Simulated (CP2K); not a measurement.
TaRu under changes of volume

One of the cells (16.122 Å³/atom); the others are scaled copies at fixed shape and fractional positions:

```
CELL_PARAMETERS angstrom
2.86693 0.00000 0.00000
-0.95818 2.70207 0.00000
0.00000 0.00000 4.16242
ATOMIC_POSITIONS crystal
Ta 0.50000 0.50000 0.50000
Ru 0.00000 0.00000 0.00000
```

The cell comes from a database or a generator and needn't be the stable form of this composition.

```yaml
Program: CP2K 2026.2
Functional: PBEsol
Potentials_or_basis: POTENTIAL_UZH Ta GTH-PBE-q13, Ru GTH-PBE-q16; TZVP-MOLOPT-PBE-GTH basis
Density_cutoff: 6123 eV
k_mesh: 10 × 10 × 7
Occupations: fermi-dirac, width 0.05 eV
Spin: no spin polarisation
```

| volume (Å³/atom) | energy over the lowest point (meV/atom) | pressure (GPa) |
| --- | --- | --- |
| 15.155 | 9.98 | 8.1 |
| 15.477 | 0.00 | 2.1 |
| 15.800 | 1.43 | -3.2 |
| 16.122 | 13.07 | -8.0 |
| 16.445 | ? | ? |
| 16.767 | 62.79 | -16.2 |
| 17.090 | 99.05 | -19.6 |

Problem. What does the run at 16.445 Å³/atom give?

Solution. Energy over the lowest point 33.84 meV/atom; pressure -12.3 GPa.

Worked out: A Birch-Murnaghan fit of order 3 (a polynomial in V^(-2/3)) to the other rows has its minimum at 15.59 Å³/atom with B0 = V·E''(V) = 264 GPa and B' = 4.5 at fixed shape and positions, which overstates the stiffness. It gives 33.89 meV/atom at 16.445 Å³/atom, against the run's 33.84, and -dE/dV = -12.4 GPa, against -12.3.

Energies are extrapolated to zero smearing.

Caveats: the potentials were made for another functional, which shifts forces and pressure; the basis of atomic orbitals isn't converged, which shifts pressures, moduli and gaps.

Run times: 7 timed runs behind this (PBEsol single point; inputs of 2 atoms) needed 2.4 to 2.9 min of wall time each (median 2.9 min), on one thread of Arm Neoverse V1. Launch command: `OMP_NUM_THREADS=1 cp2k.psmp -i taru_eos.inp -o taru_eos.out`. The hosts were shared, so the times are rough.
